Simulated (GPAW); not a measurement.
Set up this calculation in GPAW 26.7.0, as an ASE script.

- Task: single point
- Functional: PBE
- Potentials or basis: GPAW PAW data sets (gpaw-data 1.2.1)
- Cutoff: 800 eV
- Basis: pw
- k mesh: 7 × 7 × 7
- Occupations: fermi-dirac, width 0.05 eV
- Spin: no spin polarisation
- Maxiter: 150

The system is SrGeO3.

```xyz
5
Lattice="3.8568 0.0000 0.0000 0.0000 3.8568 0.0000 0.0000 0.0000 3.8568" Properties=species:S:1:pos:R:3 pbc="T T T"
Sr    0.0000    0.0000    0.0000
Ge    1.9284    1.9284    1.9284
O     0.0000    1.9284    1.9284
O     1.9284    0.0000    1.9284
O     1.9284    1.9284    0.0000
```

The cell comes from a database or a generator and needn't be the stable form of this composition.

One way to write it, as run:

run.py

```python
from ase import Atoms
from ase.dft.bandgap import bandgap
from ase.io import write
from ase.units import Bohr, GPa
from gpaw import GPAW, PW
from gpaw.elf import elf_from_dft_calculation

atoms = Atoms(['Sr', 'Ge', 'O', 'O', 'O'],
              cell=[[3.85681, 0.0, 0.0],
                    [0.0, 3.85681, 0.0],
                    [0.0, 0.0, 3.85681]],
              scaled_positions=[[0.0, 0.0, 0.0],
                                [0.5, 0.5, 0.5],
                                [0.0, 0.5, 0.5],
                                [0.5, 0.0, 0.5],
                                [0.5, 0.5, 0.0]],
              pbc=True)

calc = GPAW(mode=PW(800),
            xc='PBE',
            kpts={'size': (7, 7, 7), 'gamma': True},
            occupations={'name': 'fermi-dirac', 'width': 0.05},
            nbands=29,
            convergence={'density': 1e-05, 'energy': 1e-05},
            maxiter=150,
            txt='gpaw.txt')
atoms.calc = calc
energy = atoms.get_potential_energy()
forces = atoms.get_forces()
stress = atoms.get_stress()
calc.write('gs.gpw')
write('result.traj', atoms)
print(f'Energy: {energy:.6f} eV')
print('Forces (eV/A):')
print(forces.round(4))
print('Stress (GPa):', (stress / GPa).round(3))
print('Fermi level:', round(calc.get_fermi_level(), 4), 'eV')
print(f'Gap: {bandgap(calc)[0]:.4f} eV, direct: {bandgap(calc, direct=True)[0]:.4f} eV')

# fields on the real-space grid
write('density.cube', atoms, data=calc.get_pseudo_density() * Bohr**3)
write('potential.cube', atoms, data=calc.get_electrostatic_potential())
write('elf.cube', atoms, data=elf_from_dft_calculation(calc).data)
```

Potentials or basis: GPAW PAW data sets (gpaw-data 1.2.1), pw.

Command:

```console
$ OMP_NUM_THREADS=1 python run.py
```

It gave:

| Quantity | Value |
| --- | --- |
| Pressure | 0.4 GPa |
| Band gap on the k mesh | none (metal or under the smearing width) |

Run time: 28 s on 1 thread of Intel(R) Xeon(R) 6975P-C (Granite Rapids), with other jobs on the host, peak memory 0.2 GiB.
